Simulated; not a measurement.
KCeS2, 4 atoms in the cell. It takes space group R-3m (No. 166, trigonal). Conventional cell: a = 4.236 Å, b = 4.236 Å, c = 21.975 Å, α = 90.00°, β = 90.00°, γ = 120.00°. Around Ce (site symmetry -3m) lie 6 S at 2.88 Å. K (site symmetry -3m) is surrounded by 6 S at 3.25 Å. S (site symmetry 3m) is surrounded by 3 Ce at 2.88 Å and 3 K at 3.25 Å. The cell is a database's computed one.

```yaml
Program: an electronic-structure code
Task: relaxation of cell and atoms
Functional: PBEsol
Potentials_or_basis: all-electron LAPW, scalar-relativistic
Basis_error_allowed: 0.002 eV/atom
k_mesh: 7 × 7 × 7
Occupations: fermi-dirac, width 0.05 eV
Spin: collinear spin, ferromagnetic start
Starting_moments: "[1.0, 0.0, 0.0, 0.0] μB"
Target_pressure: 10 GPa
```

Potentials or basis: all-electron LAPW, scalar-relativistic.

The run is started by

```console
$ dft run input.yaml --threads 4 --pin off --max-ram 12288MiB --backend cpu --events-out ev --progress --plain --runs-dir out
```

Hardware: 4 threads of Arm Neoverse V1 (shared host).

**Question.** Estimate the wall time of this run.

**Answer.** It took 2.3 min on 4 threads of Arm Neoverse V1 (shared host), peak memory 0.72 GiB. Counts: scf iterations 86, plane waves 647, k points 44, bands 43, ion steps 6.
